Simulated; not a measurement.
TlCl:

```xyz
2
Lattice="3.8340 0.0000 0.0000 0.0000 3.8340 0.0000 0.0000 0.0000 3.8340" Properties=species:S:1:pos:R:3 pbc="T T T"
Tl    0.0000    0.0000    0.0000
Cl    1.9170    1.9170    1.9170
```

- Program: an electronic-structure code
- Task: relaxation of cell and atoms
- Functional: HSEsol
- Potentials or basis: built-in PAW
- Cutoff: 420 eV (not typed: the program's choice for these potentials)
- k mesh: 4 × 4 × 4
- Occupations: fermi-dirac, width 0.05 eV
- Spin: no spin polarisation

At the start: volume 28.18 Å³/atom.

Problem. How do energy, volume and symmetry change on relaxing?

Solution. It ends after 4 steps and the volume is 27.18 Å³/atom (-3.5 %); space group Pm-3m (No. 221, to 0.05 Å).

The path:
```
step  energy change (eV)  largest force (eV/Å)  volume (Å³)
   1              0.0000                0.0000        56.36
   2             -0.0053                0.0000        55.11
   3             -0.0061                0.0000        54.37
   4             -0.0059                0.0000        54.37
```

Final structure:
```
Tl Cl
1.0
     3.78828    0.00000    0.00000
     0.00000    3.78828    0.00000
     0.00000    0.00000    3.78828
Tl Cl
1 1
Cartesian
  0.0000 0.0000 0.0000
  1.8941 1.8941 1.8941
```

Caveat: the plane-wave basis is chosen anew once the cell has moved, so the energies of steps on either side of that aren't comparable; the PAW data sets come from PBE, with cores solved anew for the run's functional, which leaves a small shift of forces and pressure.

Cost: the HSEsol cell relaxation behind this (2 atoms in its input) took 75 s of wall time on 2 threads of Intel Xeon at 2.5 GHz (Skylake/Cascade Lake), with a peak memory of 0.8 GiB. Command: `dft run input.yaml --threads 2 --pin off --max-ram 5632MiB --backend cpu --events-out ev --progress --plain --runs-dir out`. The host was shared with other jobs. The program was a development build.
